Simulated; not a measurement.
Predict the output of the script below (unnamed code's Python interface).

Contents of `inp.cif`:
```cif
data_InP
_cell_length_a 4.168111
_cell_length_b 4.168111
_cell_length_c 6.839990
_cell_angle_alpha 90.00000
_cell_angle_beta 90.00000
_cell_angle_gamma 120.00000
_symmetry_space_group_name_H-M 'P 1'
_symmetry_Int_Tables_number 1
loop_
_symmetry_equiv_pos_as_xyz
'x, y, z'
loop_
_atom_site_label
_atom_site_type_symbol
_atom_site_fract_x
_atom_site_fract_y
_atom_site_fract_z
In1 In    0.666667    0.333333    0.500196
In2 In    0.333333    0.666667    0.000196
P3 P    0.666667    0.333333    0.874805
P4 P    0.333333    0.666667    0.374805
```

The script, `inp_elastic.py`:
```python
"""Elastic constants of InP."""

import dft as az
from ase.io import read
import numpy as np


def main() -> None:
    atoms = read("inp.cif")
    inp = az.Crystal.from_ase(atoms)

    model = inp.calculation()
    model = model.functional("pbesol")
    model = model.pseudopotentials("paw")
    model = model.occupations(az.OccupationsMethod.FIXED).kpoints(6, 6, 4)
    result = model.elastic("relaxed-ion").run()
    elastic = result.elastic

    print(np.array2string(np.round(elastic.c_gpa, 1) + 0.0, suppress_small=True))
    print("Voigt stress of the unstrained cell (GPa, tension positive):", np.round(elastic.sigma0_gpa, 3) + 0.0)
    print("smallest eigenvalue of C:", round(elastic.stability.min_eigenvalue_gpa, 1), "GPa; tensor positive definite:", elastic.stability.min_eigenvalue_gpa > 0)
    # averaged moduli need a positive definite tensor
    if elastic.stability.min_eigenvalue_gpa > 0:
        for name, value in elastic.moduli.to_plain().items():
            print(f"{name:14s} {value:9.3f}")


if __name__ == "__main__":
    main()
```

```console
$ python inp_elastic.py
DeckWarning: the atoms were moved onto the symmetric positions of the space group found under crystal.symmetry.tolerance 1.0e-5 (fractional; no operation is sought that the atoms, as they stand in a [...]
DeckWarning: basis.ecutwfc = 420 eV, auto-derived from the records' recommended cutoffs: set by In (normal level)
[[108.7  44.7  32.9   0.    0.    0. ]
 [ 44.7 108.7  32.9   0.    0.    0. ]
 [ 32.8  32.8 125.    0.    0.    0. ]
 [  0.    0.    0.   26.4   0.    0. ]
 [  0.    0.    0.    0.   26.4   0. ]
 [  0.    0.    0.    0.    0.   32. ]]
Voigt stress of the unstrained cell (GPa, tension positive): [0.864 0.864 0.941 0.    0.    0.   ]
smallest eigenvalue of C: 26.4 GPa; tensor positive definite: True
k_voigt_gpa       62.589
k_reuss_gpa       62.573
k_hill_gpa        62.581
g_voigt_gpa       32.419
g_reuss_gpa       31.185
g_hill_gpa        31.802
youngs_gpa        81.586
poisson            0.283
```
(Warnings from the package without file and line, shortened.)

Caveats:
- With fixed filling the reported Fermi level is the top filled level among the k-points of the SCF.
- A positive definite tensor excludes instabilities under uniform strain alone; phonons elsewhere in the zone can still be imaginary.
- This cell is a computed structure, which may not be the phase found in nature.
- The constants belong to the cell that was strained; where it wasn't relaxed first it may be under stress.
- Wall time of the script: 4.9 min on 1 thread of Intel(R) Xeon(R) Processor @ 2.30GHz, on a shared host, peak memory 0.64 GiB.

(A comment or docstring line of the script was reworded after the run, the code is as it ran.)
